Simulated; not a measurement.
Sr₂TiO₄, a database entry at a rescaled volume

```xyz
14
Lattice="0.0000 3.8412 0.0000 1.9206 -1.9206 6.2306 -3.8412 0.0000 12.4613" Properties=species:S:1:pos:R:3 pbc="T T T"
Sr    0.0000    0.0000    4.4238
Sr   -1.9206    1.9206   10.6544
Sr    0.0000    0.0000    8.0375
Sr   -1.9206    1.9206   14.2682
Ti    0.0000    0.0000    0.0000
Ti   -1.9206    1.9206    6.2306
O    -1.9206    0.0000    6.2306
O     0.0000    1.9206    0.0000
O    -1.9206    0.0000   12.4613
O     0.0000    1.9206    6.2306
O     0.0000    0.0000    1.8941
O    -1.9206    1.9206    8.1247
O     0.0000    0.0000   10.5672
O    -1.9206    1.9206   16.7978
```

The numbers come from plane-wave PAW DFT: PBE, with U_eff = 2.98 eV on Ti d (all-electron-ortho-atomic projectors), no spin polarisation, 420 eV, 6×6×3 Γ-centred k points, fermi-dirac occupations (width 0.1 eV). Nothing was relaxed.

**Forces.** The largest is on O11 (and as large on other atoms): 2.16 eV/Å, components (0.00, 0.00, 2.16). It makes 180° with the line to a nearest neighbour, Ti5 at 1.89 Å, pointing away from it.
**Stress.** The pressure is 12.0 GPa (compression positive), so with the atoms held at these fractions the cell would first expand; the forces are large, so a full relaxation may end otherwise. The principal stresses 10.6, 10.6, 14.9 GPa differ, so its shape would change too.
**Electronic structure.** The gap is 2.71 eV, indirect (the least direct gap found is 2.91 eV).
**Charges.** Bader charges in e: Sr +1.54, Ti +2.32, O -1.38 to -1.32. In the mean Ti gives up most and O takes most.

Origin: a database entry at a rescaled volume. Caveats: forces this large suggest misplaced atoms in the database entry; atoms or cell far from equilibrium.

Run time: the run behind this (14 atoms in its input) took 2.3 min of wall time on one thread (processor not recorded). The program was a development build.
